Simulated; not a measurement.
# ZrSi: how the free axis answers a strain

ZrSi, Cmcm, a = 3.772 Å, b = 9.961 Å, c = 3.770 Å. The structure is a COD entry; whether it is the stable form wasn't checked. The program: PBE, PAW, 420 eV, Γ-centred 10×4×10 mesh on 8 atoms, Gaussian smearing 0.10 eV; no spin polarisation. Series: biaxial strain in the a-b plane, c and atoms relaxed; x is the strain in per cent. y is the change of c in per cent of 3.770 Å.

| x (%) | y (%) |
| --- | --- |
| -4.5 | 3.69 |
| -3.0 | 2.39 |
| -1.5 | 1.13 |
| 0.0 | 0.00 |
| 1.5 | -1.11 |
| 3.0 | ? |
| 4.5 | -3.04 |

Q: Fit y = c1 x + c2 x² to the other rows, say what c1 measures, and predict the missing y.

A: Least squares on the rows shown. y = −0.7479 x + 0.01594 x². With no stress along c, c1 = −(C13 + C23)/C33 = -0.748. At x = 3.0 the fit asked for gives -2.10 %. The run gave -2.07 %, so the fit is 0.03 % too low, within twice the rms miss on the fitted rows (0.02 %).

Run times: 7 of the runs behind this (inputs of 8 atoms) took 28 s to 3.8 min of wall time each (median 2.9 min), on one thread of Arm Neoverse V2 or Intel Xeon Platinum 8259CL (Skylake/Cascade Lake). The hosts were shared with other jobs. The program was a development build.
